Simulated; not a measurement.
A crystal relaxed with r2SCAN in a plane-wave code has space group I-4 (No. 82) and a = 6.358 Å, c = 12.583 Å.

```json
{"atom": "Cd", "site": "2a", "x": "0.0000", "y": "0.0000", "z": "0.0000"}
{"atom": "Xx", "site": "2b", "x": "0.5000", "y": "0.5000", "z": "0.0000"}
{"atom": "Xx", "site": "2c", "x": "0.0000", "y": "0.5000", "z": "0.2500"}
{"atom": "Te", "site": "8g", "x": "0.2730", "y": "0.2319", "z": "0.1362"}
```

With r2SCAN the gap is 1.35 eV and direct, at Γ. With HSE06 the gap is 1.66 eV and direct, at Γ. Meshes: r2SCAN 6×6×6, HSE06 4×4×4.

Task: Which element is Xx?
A. Al
B. B
C. Ga
D. In

Result: D. Xx is In: CdIn₂Te₄ (started from an entry of an open crystallographic database). Around Cd lie 4 Te at 2.85 Å; around In lie 4 Te at 2.82 Å; around Te lie 2 In at 2.82 Å and 1 Cd at 2.85 Å.

No spin polarisation and no zero-point or thermal motion.

Spin-orbit coupling is left out, which matters wherever the heavy atoms make up the band edges.

Cost: 6 timed runs behind this (inputs of 7 atoms) took 65 s to 4.4 min of wall time each (median 2.8 min), on 2 threads of AMD EPYC 7R13 (Zen 3), plus one NVIDIA H100 GPU for 2 of the runs. The hosts were shared with other jobs. The program was a development build.
